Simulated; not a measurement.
The system is NbB2.

```
Nb B
1.0
     3.08600    0.00000    0.00000
    -1.54300    2.67255    0.00000
     0.00000    0.00000    3.30600
Nb B
1 2
Direct
  0.00000 0.00000 0.00000
  0.66667 0.33333 0.50000
  0.33333 0.66667 0.50000
```

Program: an electronic-structure code. Alike in all runs: potentials or basis built-in PAW; cell as given. Hardware: 2 threads of AMD EPYC 9R45 96-Core Processor (Zen 5) (shared host).

Problem. Order these runs on this cell by their wall time, lowest first.
A. task single point; level PBE; spin off; k mesh 10 × 10 × 8; cutoff (eV) 420; smearing gaussian 0.012 eV
B. task band structure; level r2SCAN; spin SOC, no magnetisation; k mesh 7 × 7 × 6; cutoff (eV) 500; smearing fermi-dirac 0.05 eV; points for each segment of the path 14
C. task band structure; level r2SCAN; spin off; k mesh 10 × 10 × 8; cutoff (eV) 500; smearing fermi-dirac 0.05 eV; points for each segment of the path 14

Solution. A (0.45 s), C (1.3 s), B (6.1 s).
